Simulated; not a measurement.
# V on a Hf site in HfO2, calculated

Computed with a plane-wave PAW code (scalar-relativistic, PAW set soft_2): PBE, collinear spin, 420 eV cutoff, k-mesh 2×2×2 shifted by half a step.

The relaxed host crystal (Kohn–Sham gap 4.04 eV over the whole zone):

```yaml
crystal:
  lattice:
    - [5.16092, 0.00000, -0.00534]
    - [0.00000, 5.21212, 0.00000]
    - [-0.89310, 0.00000, 5.27690]
  atoms:
    - { symbol: Hf, position: [0.27573, 0.45706, 0.70837] }
    - { symbol: Hf, position: [0.72427, 0.95706, 0.79163] }
    - { symbol: Hf, position: [0.72427, 0.54294, 0.29163] }
    - { symbol: Hf, position: [0.27573, 0.04294, 0.20837] }
    - { symbol: O, position: [0.44918, 0.74279, 0.97665] }
    - { symbol: O, position: [0.55082, 0.24279, 0.52335] }
    - { symbol: O, position: [0.55082, 0.25721, 0.02335] }
    - { symbol: O, position: [0.44918, 0.75721, 0.47665] }
    - { symbol: O, position: [0.06712, 0.32865, 0.34842] }
    - { symbol: O, position: [0.93288, 0.82865, 0.15158] }
    - { symbol: O, position: [0.93288, 0.67135, 0.65158] }
    - { symbol: O, position: [0.06712, 0.17135, 0.84842] }
```

Supercell of 24 atoms, rows of the matrix [[1,0,1],[-1,1,0],[-1,-1,0]] times the cell vectors; V on a Hf site at (0.276, 0.457, 0.708) in fractions of the cell above. Atoms are relaxed at the host's cell; charged cells sit in a uniform background. The cell loses 1 of its 8 Hf, so this is a heavily doped crystal.

Question: How does the lattice relax around the defect, and where do the electrons go?

Answer: Distances from the V atom (Å), by shell of the perfect crystal:

| shell | perfect crystal | charge +1 | charge 0 |
| --- | --- | --- | --- |
| 2 O | 2.06 (2.05 to 2.07) | 1.74 (1.73 to 1.75) | 1.82 (1.77 to 1.87) |
| 3 O | 2.16 (2.15 to 2.17) | 2.00 (1.95 to 2.06) | 2.11 (1.91 to 2.28) |
| 2 O | 2.27 | 2.56 (2.45 to 2.67) | 2.52 (2.43 to 2.61) |

| charge | moment of the cell (μB) | moment on V (μB) | gap of the cell on the mesh (eV) | carriers |
| --- | --- | --- | --- | --- |
| +1 | 0.00 | 0.00 | 1.82 | none in the bands |
| 0 | 1.00 | 0.73 | 0.50 | none in the bands |

On this mesh the host's own supercell has a gap of 4.31 eV.

Formation energy of the neutral defect: 4.30 eV, taking atoms from and to the elements' standard states (no corrections for gases), so it belongs to those chemical potentials alone.

Relaxed cell at charge 0:

```
HfO2 V_Hf charge 0
1.0
     4.2678    0.0000    5.2716
    -5.1609    5.2121    0.0053
    -5.1609   -5.2121    0.0053
V Hf O
1 7 16
Direct
  0.6866 0.9507 0.5079
  0.7110 0.4462 0.9889
  0.7879 0.0124 0.0675
  0.7967 0.5203 0.5536
  0.2955 0.5580 0.0164
  0.2822 0.0530 0.5087
  0.2116 0.4857 0.4476
  0.2134 0.9876 0.9427
  0.9685 0.1265 0.3968
  0.9748 0.6317 0.8923
  0.5342 0.6246 0.3717
  0.5323 0.1145 0.8663
  0.0290 0.3628 0.1132
  0.0457 0.8562 0.6192
  0.4718 0.8927 0.1281
  0.4764 0.3876 0.6284
  0.3566 0.8095 0.4773
  0.3533 0.3056 0.9834
  0.1492 0.5169 0.6946
  0.1379 0.0152 0.1874
  0.6454 0.6944 0.0113
  0.6430 0.1851 0.5085
  0.8393 0.9768 0.7827
  0.8576 0.4860 0.3058
```

Caveats: at charge +1: net starting moment lost; semilocal functionals make gaps too small, which shifts levels too; small supercell, so energies and levels can be off by tenths of an eV; only one start was made, so other minima are possible.

Vanadium substitutes for Hf as an isovalent ion: the neutral cell's moment of 1.00 μB, with 0.73 μB on V, fits V⁴⁺ with one 3d electron, held locally rather than released to the conduction band. Removing it leaves no moment, as expected for d⁰ V⁵⁺. The reduced gaps probably reflect V 3d states within the host gap, with the 0.50 eV gap of the neutral cell separating filled from empty d levels.

V is too small for the seven-coordinate Hf site, so it moves towards some oxygens and leaves two at 2.52 Å on average, too far for more than weak bonding. In the positive state the two nearest oxygens close in from 1.82 to 1.74 Å, while the farthest pair recedes slightly. This suggests stronger O 2p–V 3d π donation into the emptied d shell, alongside the greater electrostatic pull of V⁵⁺.

The positive formation energy largely reflects hafnium's greater affinity for oxygen. Whether V can also trap a second electron remains open without a negative charge state.

Cost: 7 of the runs behind this took 3.4 s to 4 min of wall time each (median 34 s), on 8 threads of Arm Neoverse V1. For example: PBE single point (24 atoms), 3.4 s; PBE cell relaxation (2 runs, 12 atoms), 32 to 34 s each; PBE relaxation (2 runs, 24 atoms), 2 to 3.3 min each; PBE phonon run, 4 min. Launch command: `dft run input.yaml --threads 8 --pin off --max-ram 16384MiB --backend cpu --events-out ev --progress --plain --runs-dir out`. Each time covers all that its run computed. The machines were shared with other jobs. The program was a development build.
